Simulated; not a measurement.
## Hg: changes ranked by their effect on the pressure

```xyz
1
Lattice="2.2340 -2.0459 0.0000 2.2340 2.0459 0.0000 -0.3487 0.0000 3.0398" Properties=species:S:1:pos:R:3 pbc="T T T"
Hg    2.0596    0.0000    1.5199
```

Structure from Materials Project entry mp-1184569 (possibly hypothetical), not relaxed further.

Level of theory: DFT, PBE, all-electron LAPW, scalar-relativistic.

Numerical set-up: a Γ-centred 11×11×11 k mesh, Fermi–Dirac smearing of 0.05 eV, basis error target 1 meV/atom, no spin polarisation.

Spin–orbit coupling is off unless a change turns it on.

In this reference run the pressure is 1.3 GPa (positive in compression). Each change below is made alone, on the same k mesh, with fractional coordinates held unless an atom is moved; x, y and z are the Cartesian axes.

(1) One change shifts the pressure by -1.7 GPa. Which?
A. no relativity
B. functional lda
C. functional r2scan
D. functional pbesol
E. volume scaled by 0.98
F. spin-orbit coupling on

Results:

(1) C. The others give: functional pbesol, -3.8 GPa; spin-orbit coupling on, -1.2 GPa; functional lda, -5.8 GPa; volume scaled by 0.98, +0.5 GPa; no relativity, +4.4 GPa.

Time and hardware: 7 timed runs behind this took 25 s to 5.8 min of wall time each (median 35 s), on one thread (processor not recorded). The program was a development build.
